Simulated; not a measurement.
Runs of the program on Si2Ni. Symmetry: Fm-3m, No. 225, cubic system. The conventional cell has a = 5.406 Å, b = 5.406 Å, c = 5.406 Å, α = 90.00°, β = 90.00°, γ = 90.00°. Ni (site symmetry m-3m) is surrounded by 8 Si at 2.34 Å. Si (site symmetry -43m) has 4 Ni at 2.34 Å as nearest neighbours.

```csv
level,pressure (GPa),moment (μB)
PBE,3.8,0.00
r2SCAN,-1.5,0.00
LDA,(a),0.00
PBEsol,-0.9,0.00
```

Alike in all rows: task band structure; potentials or basis all-electron LAPW, scalar-relativistic; spin collinear, ferromagnetic start; cell as given; k mesh 9 × 9 × 9; cutoff (eV) 269; smearing fermi-dirac 0.05 eV; basis error allowed 0.002 eV/atom.

**Question.** Fill in the values left out.

**Answer.** (a) -4.3.

Caveats: the starting moments weren't kept.

Cost: 4 timed runs behind this (inputs of 3 atoms) took 9.7 to 17 s of wall time each, on 4 threads of Arm Neoverse V2. The hosts were shared, so the times are rough. The program was a development build.
